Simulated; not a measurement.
BaB₂Rh₂ (I4/mmm)

The calculation used DFT PBEsol, scalar-relativistic, plane waves, PAW.

Cutoff 420 eV; k points 12×12×12 on the computed 5-atom cell (Γ-centred); Gaussian smearing, width 0.10 eV; no spin polarisation.

The structure is relaxed at this level of theory with its symmetry kept. Whether it is the stable form of this composition wasn't checked.

```cif
data_structure
_symmetry_space_group_name_H-M 'I4/mmm'
_symmetry_Int_Tables_number 139
_cell_length_a 3.8819
_cell_length_b 3.8819
_cell_length_c 11.2571
_cell_angle_alpha 90.000
_cell_angle_beta 90.000
_cell_angle_gamma 90.000
_cell_volume 169.64
loop_
_atom_site_label
_atom_site_type_symbol
_atom_site_symmetry_multiplicity
_atom_site_Wyckoff_symbol
_atom_site_fract_x
_atom_site_fract_y
_atom_site_fract_z
_atom_site_occupancy
Ba1 Ba 2 a 0.00000 0.00000 0.00000 1
B1 B 4 e 0.00000 0.00000 0.31946 1
Rh1 Rh 4 d 0.00000 0.50000 0.25000 1
```

```
Space group                                                       : I4/mmm (No. 139)
Volume per atom                                                   : 16.96 Å³
Formation energy from the elements' standard states (uncorrected) : -0.497 eV/atom
Kohn–Sham band gap                                                : none (metal)
Density of states at the Fermi level                              : 0.99 states/eV per cell
Löwdin character within 0.5 eV of the Fermi level                 : B 2p 40 %, Rh 4d 31 %, unprojected 17 %
Bulk modulus                                                      : 90 GPa
Its pressure derivative                                           : 4.2
Bader charges (e)                                                 : Ba (1 in the cell) 1.21, B (2 in the cell) -0.16, Rh (2 in the cell) -0.45
```

Spin-orbit coupling is left out, which matters for the bands of heavy elements.

Timing: 12 of the runs behind this took 0.59 s to 3.2 min of wall time each (median 1.9 min), on 1 to 8 threads of Arm Neoverse V1 (where recorded). Of these: PBEsol fixed-volume relaxation (7 runs), 90 s to 2.1 min each on one thread; PBEsol single point, 3 min on one thread; PBEsol cell relaxation, 3.2 min on one thread. Launch command of the longest: `dft run input.yaml --threads 1 --pin off --max-ram 2560MiB --backend cpu --events-out ev --progress --plain --runs-dir out`. Each time covers all that its run computed. Some hosts were shared, and the program was a development build.
